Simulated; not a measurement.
# NaVSe2: how the settings move a single-point run

Question: which choices in the input matter for NaVSe2?

Program: an electronic-structure code. Level of theory: reference: DFT, PBE, PAW with the program's default frozen-core files, scalar-relativistic. These are calculated values, not measurements.

## (1) The starting structure

Symmetry: R-3m, No. 166, trigonal system. Conventional cell: a = 3.276 Å, b = 3.276 Å, c = 17.685 Å, α = 90.00°, β = 90.00°, γ = 120.00°. Around Na (site symmetry -3m) lie 6 Se at 2.56 Å. V (site symmetry -3m) is surrounded by 6 Se at 2.26 Å. Around Se (site symmetry 3m) lie 3 V at 2.26 Å and 3 Na at 2.56 Å.

Coordinates:

```cif
data_structure
_symmetry_space_group_name_H-M 'R-3m:H'
_symmetry_Int_Tables_number 166
_cell_length_a 3.2763
_cell_length_b 3.2763
_cell_length_c 17.6845
_cell_angle_alpha 90.000
_cell_angle_beta 90.000
_cell_angle_gamma 120.000
_cell_volume 164.40
loop_
_atom_site_label
_atom_site_type_symbol
_atom_site_symmetry_multiplicity
_atom_site_Wyckoff_symbol
_atom_site_fract_x
_atom_site_fract_y
_atom_site_fract_z
_atom_site_occupancy
Na1 Na 3 b 0.66667 0.33333 0.83333 1
V1 V 3 a 0.00000 0.00000 0.00000 1
Se1 Se 6 c 0.33333 0.66667 0.93055 1
```

## (2) Reference

File input.yaml:

```yaml
crystal:
  lattice:
    - [1.6381682291, 0.945796868, 5.8948342431]
    - [-1.6381682291, 0.945796868, 5.8948342431]
    - [0.0, -1.8915937361, 5.8948342431]
  atoms:
    - { symbol: Na, position: [0.5, 0.5, 0.5] }
    - { symbol: V, position: [0.0, 0.0, 0.0] }
    - { symbol: Se, position: [0.2638869, 0.2638869, 0.2638869] }
    - { symbol: Se, position: [0.7361131, 0.7361131, 0.7361131] }
kpoints:
  mp_grid: { grid: [9, 9, 9] }
scf:
  occupations: { method: fermi_dirac, width: 0.05 }
  lower_state_search: "off"
hamiltonian:
  xc: pbe
  pseudopotentials: { kind: paw }
output:
  forces: true
  stress: true
  eigenvalues: true
```

The run is started by

```
dft run input.yaml --threads 2 --pin off --max-ram 6144MiB --backend cpu --events-out ev --progress --plain --runs-dir out
```

Excerpt of the output:

```text
[...]
Basis set: ecut = 420 eV, 1087 PW (Γ), FFT grids on a1−a3, a2−a3, a3, exchange–correlation on 48×48×90 points (8 copies of the dense FFT grid, shifted against one another)
[...]
k-points: 85 of 729
[...]
SCF iter   1: F=—  HF=-15336.639776 eV  |F-HF|=—  |Δ(HF+E_count)|=         —  Δρ=1.68e-2  dr2=1.33e-1  ethr=1.77e-3  ⟨swp⟩=5.8  Hψ=10330  notcnv=0
preconditioner: auto → Resta (q_TF=auto, 2.722 Å⁻¹)  ε∞=5.8  [insulator: Δε(μ)=0.150 eV  Ē_g=9.669 eV  σ=0.050 eV  W_gap=0.63  n_scr=22 (ndim 8)  ℏωp=21.3 eV  f_vac=0.004  D(μ)=0.52/eV (n_scr^D=2)  ε∞_Penn≈5.8]
SCF iter   2: F=—  HF=-15336.602282 eV  |F-HF|=—  |Δ(HF+E_count)|=   3.75e-2  Δρ=6.02e-3  dr2=2.73e-2  ethr=2.47e-4  ⟨swp⟩=2.0  Hψ=3992  notcnv=0  defer=2
[...]
SCF iter   6: F=—  HF=-15336.594281 eV  |F-HF|=—  |Δ(HF+E_count)|=   2.22e-6  Δρ=3.94e-5  dr2=7.25e-7  ethr=1.20e-8  ⟨swp⟩=2.0  Hψ=4932  notcnv=0  defer=2
SCF iter   7: F=-15336.594281 eV  HF=-15336.594281 eV  |F-HF|=9.81e-9  |Δ(HF+E_count)|=   7.65e-8  Δρ=1.06e-5  dr2=3.57e-8  ethr=1.85e-10  ⟨swp⟩=5.8  Hψ=12119  notcnv=0
[...]
SCF converged after 7 iterations
Free energy (F): -15336.594281 eV
[...]
E sigma→0 (E₀):  -15336.591655 eV
[...]
Fermi energy:    15.867323 eV
[...]
  P = ⅓ Tr σ = 59.7744 GPa (597.744 kbar)
[...]
```

It took 4 s on 2 threads of Arm Neoverse V2, shared host; peak memory 0.42 GiB.

## (3) Variant: symmetry.detect false

input.yaml: that of step 2 with these lines changed.

```diff
@@ -10,2 +10,3 @@
     - { symbol: Se, position: [0.7361131, 0.7361131, 0.7361131] }
+  symmetry: { detect: false }
 kpoints:
```

The run is started by

```
dft run input.yaml --threads 2 --pin off --max-ram 6144MiB --backend cpu --events-out ev --progress --plain --runs-dir out
```

Log:

```text
basis.fft_grid_basis auto: the FFT boxes are laid along the combinations [[1, 0, -1], [0, 1, -1], [0, 0, 1]] of the cell's own vectors, 3.276, 3.276 and 6.191 Å long. The dense box has 24×24×45 points. Along the cell's own vectors, as sized, it would have 45×45×45, 3.52 times as many. Of the 12 symmetry operations that the crystal satisfies within crystal.symmetry.tolerance (time reversal apart; of a slab, those that keep its plane) the dense box along the cell's own vectors carries 12, and the one as laid loses 8 of those. basis.fft_grid_basis: typed keeps the cell's own vectors: state it where this run's energies or levels are differenced outside the engine with another run's, or held beside a run that keeps those vectors.
Engine: dft
Pseudopotentials: kind: paw
Pseudopotential: Na, paw, valence charge 9, recommended cutoff 420 eV (normal)
Pseudopotential: V, paw, valence charge 13, recommended cutoff 420 eV (normal)
Pseudopotential: Se, paw, valence charge 16, recommended cutoff 420 eV (normal)
Functional definition: PBE
  parameter kappa = 0.804
  parameter beta = 0.06672455060314922
  exchange = pbe_x(kappa = kappa, mu = beta*pi^2/3)
  correlation = pbe_c(beta = beta)
Crystal: 4 atoms, lattice volume = 54.800 Å³
Basis set: ecut = 420 eV, 1087 PW (Γ), FFT grids on a1−a3, a2−a3, a3, exchange–correlation on 48×48×90 points (8 copies of the dense FFT grid, shifted against one another)
Bands: 33, of which v1, the nominal top of the filled ones, is band 27 counted from 1 (26 counted from 0)
Symmetry: 1 space group operations
k-points: 365 of 729 (time reversal used)
Non-local potential: Na, projectors of the file, l = 0: 3, l = 1: 2, l = 2: 1
Non-local potential: V, projectors of the file, l = 0: 3, l = 1: 2, l = 2: 3, l = 3: 1
Non-local potential: Se, projectors of the file, l = 0: 2, l = 1: 2, l = 2: 3, l = 3: 1
PAW form: soft (Blöchl's): semilocal exchange-correlation on the pseudo side does not see the compensation charge
PAW one-centre angular grid: Na, 110 points (default); XC on 64 Gauss nodes
PAW one-centre angular grid: V, 590 points (default); XC on 64 Gauss nodes
PAW one-centre angular grid: Se, 590 points (default); XC on 64 Gauss nodes
Initial density: superposition of atomic densities (neutral atoms: chi_scale 0, normalization atom), corrected by the library's trained network
Initial wavefunctions: pseudopotential atomic-orbital guess
Functional: x = pbe(κ = 0.804, μ = 0.2195149727645171), c = pbe(β = 0.06672455060314922)
SCF iter   1: F=—  HF=-15336.639778 eV  |F-HF|=—  |Δ(HF+E_count)|=         —  Δρ=1.67e-2  dr2=1.33e-1  ethr=1.77e-3  ⟨swp⟩=5.8  Hψ=44309  notcnv=0
preconditioner: auto → Resta (q_TF=auto, 2.722 Å⁻¹)  ε∞=5.8  [insulator: Δε(μ)=0.150 eV  Ē_g=9.669 eV  σ=0.050 eV  W_gap=0.63  n_scr=22 (ndim 8)  ℏωp=21.3 eV  f_vac=0.004  D(μ)=0.52/eV (n_scr^D=2)  ε∞_Penn≈5.8]
SCF iter   2: F=—  HF=-15336.602286 eV  |F-HF|=—  |Δ(HF+E_count)|=   3.75e-2  Δρ=6.02e-3  dr2=2.73e-2  ethr=2.47e-4  ⟨swp⟩=2.0  Hψ=17102  notcnv=0  defer=9
SCF iter   3: F=—  HF=-15336.594638 eV  |F-HF|=—  |Δ(HF+E_count)|=   7.65e-3  Δρ=1.33e-3  dr2=1.46e-3  ethr=5.05e-5  ⟨swp⟩=2.0  Hψ=16553  notcnv=0  defer=9
SCF iter   4: F=—  HF=-15336.594285 eV  |F-HF|=—  |Δ(HF+E_count)|=   3.54e-4  Δρ=2.56e-4  dr2=4.16e-5  ethr=2.71e-6  ⟨swp⟩=2.0  Hψ=15486  notcnv=0  defer=9
SCF iter   5: F=—  HF=-15336.594284 eV  |F-HF|=—  |Δ(HF+E_count)|=   9.64e-7  Δρ=9.27e-5  dr2=6.46e-6  ethr=7.70e-8  ⟨swp⟩=2.0  Hψ=20890  notcnv=0  defer=9
SCF iter   6: F=—  HF=-15336.594281 eV  |F-HF|=—  |Δ(HF+E_count)|=   2.22e-6  Δρ=3.94e-5  dr2=7.26e-7  ethr=1.20e-8  ⟨swp⟩=2.0  Hψ=21158  notcnv=0  defer=9
SCF iter   7: F=-15336.594281 eV  HF=-15336.594281 eV  |F-HF|=9.84e-9  |Δ(HF+E_count)|=   7.72e-8  Δρ=1.06e-5  dr2=3.57e-8  ethr=1.85e-10  ⟨swp⟩=5.8  Hψ=52110  notcnv=0
SCF 1 converged in 7 iterations: F = -15336.594281 eV  dr2 = 3.57e-8
SCF converged after 7 iterations
Free energy (F): -15336.594281 eV
Harris-Foulkes:  -15336.594281 eV  (|F-HF|=9.84e-9)
Internal energy: -15336.589028 eV  (E = F + TS)
E sigma→0 (E₀):  -15336.591655 eV
Entropy (-TS):   -0.005254 eV (-1.313 meV/atom)
Fermi energy:    15.867323 eV
--- Per-component energies (eV) ---
  E_band       = -840.524323
  E_kinetic    = 724.768284
  E_local      = -6227.239157  (includes V_loc(G=0)·N_el)
  E_nonlocal   = -1120.848334
  E_hartree    = 3004.313975
  E_xc         = -390.116272
  E_vxc        = -428.373329  (∫ρ·V_xc dr)
  E_paw        = -5198.228810  (= ΣΔE_a)
  E_vpaw       = 202.540505  (= ΣTr[D̂ρ^β])
  E_aug_tail   = -0.000991  (compensation charges beyond the density's cutoff)
  E_ewald      = -6129.237722
  E_smearing   = -0.005254  (= −TS)
  E_closure    = -0.000000  (closes the sum)
  Σ components = -15336.594281   (vs F -15336.594281, Δ=0.00e0)
--- Forces (eV/Å), atoms counted from 1 ---
  atom   1  Na     0.00000001     0.00000003    -0.00000012
  atom   2  V      0.00000005    -0.00000012    -0.00000007
  atom   3  Se     0.00000002    -0.00000027    -4.34047548
  atom   4  Se    -0.00000003     0.00000026     4.34047536
  max |Σ_I F_I| component: 3.07e-7 eV/Å
--- Stress (GPa, compression-positive) ---
       55.941690      -0.000002      -0.000001
       -0.000002      55.941691       0.000002
       -0.000001       0.000002      67.439920
  P = ⅓ Tr σ = 59.7744 GPa (597.744 kbar)
--- Band table (eV; the first three rows and the last of 365) ---
  k-point 0: bands = ["-48.6349", "-36.7136", "-32.5639", "-32.5639", "-32.5571", "-32.5571", "-32.5281", "-32.5281", "-32.5225", "-32.5225", "-32.5071", "-32.5068", "-22.6961", "-22.6961", "-22.3822", "-8.7728", "-8.5986", "-8.5986", "-0.9497", "1.5768", "7.9128", "11.1512", "11.1512", "14.5660", "15.0466", "15.0466", "15.6255", "15.6255", "15.7507", "19.6077", "19.6078", "20.7160", "21.7355"]
  k-point 1: bands = ["-48.6333", "-36.7126", "-32.5632", "-32.5627", "-32.5575", "-32.5566", "-32.5284", "-32.5283", "-32.5225", "-32.5223", "-32.5066", "-32.5065", "-22.7167", "-22.7004", "-22.3772", "-8.7666", "-8.6168", "-8.6021", "-0.7432", "1.6129", "8.1479", "10.6929", "11.2399", "13.7969", "14.2791", "14.7507", "15.4597", "16.2642", "16.2825", "18.6300", "19.3367", "21.7457", "22.1210"]
  k-point 2: bands = ["-48.6294", "-36.7099", "-32.5614", "-32.5600", "-32.5584", "-32.5555", "-32.5289", "-32.5286", "-32.5228", "-32.5220", "-32.5055", "-32.5055", "-22.7686", "-22.7111", "-22.3644", "-8.7511", "-8.6619", "-8.6110", "-0.1678", "1.7115", "8.7793", "9.8808", "11.4443", "11.7893", "13.4747", "14.2867", "15.2279", "16.6242", "16.7231", "18.3372", "19.0938", "21.7182", "22.4247"]
  k-point 364: bands = ["-48.6218", "-36.7050", "-32.5603", "-32.5580", "-32.5550", "-32.5535", "-32.5289", "-32.5275", "-32.5257", "-32.5215", "-32.5037", "-32.5033", "-22.8647", "-22.7311", "-22.3401", "-8.7462", "-8.7193", "-8.6277", "1.3796", "1.8031", "8.1087", "9.4173", "10.7692", "11.5619", "12.1145", "13.0087", "14.9319", "16.1430", "16.7360", "19.0587", "19.3502", "20.6831", "22.1094"]
```

Run time: 27 s. Hardware: 2 threads of Arm Neoverse V2, shared host; peak memory 0.72 GiB.

Energy and cycle count are those of the reference, so the change (use of symmetry) left the result and the number of cycles as they were. Cost: 27 s against 4 s.

## (4) All runs together

| run | ending | energy change | pressure (GPa) | gap (eV) | force (eV/Å) | cycles | time |
| --- | --- | --- | --- | --- | --- | --- | --- |
| reference | converged | 0 | 59.8 | 0.00 | 4.34 | 7 | 4 s |
| 1: symmetry.detect false | converged | 0.0 meV/atom | 59.8 | 0.00 | 4.34 | 7 | 27 s |

Residual by cycle in the longest SCF loop of each run; runs are numbered as in the table. The quantity is the density residual dr2, in eV.

```csv
cycle,reference,run 1
1,0.133,0.133
2,0.0273,0.0273
3,0.00146,0.00146
4,4.1e-5,4.2e-5
5,6.5e-6,6.5e-6
6,7.3e-7,7.3e-7
7,3.6e-8,3.6e-8
```

Energy and cycle count are those of the reference, so the change (use of symmetry) left the result and the number of cycles as they were. Cost: 27 s against 4 s. The structure is not at rest: the sound run finds 60 GPa, so these are no properties of the relaxed crystal. The reference has no spin polarisation; with V present, a magnetic state may lie lower.
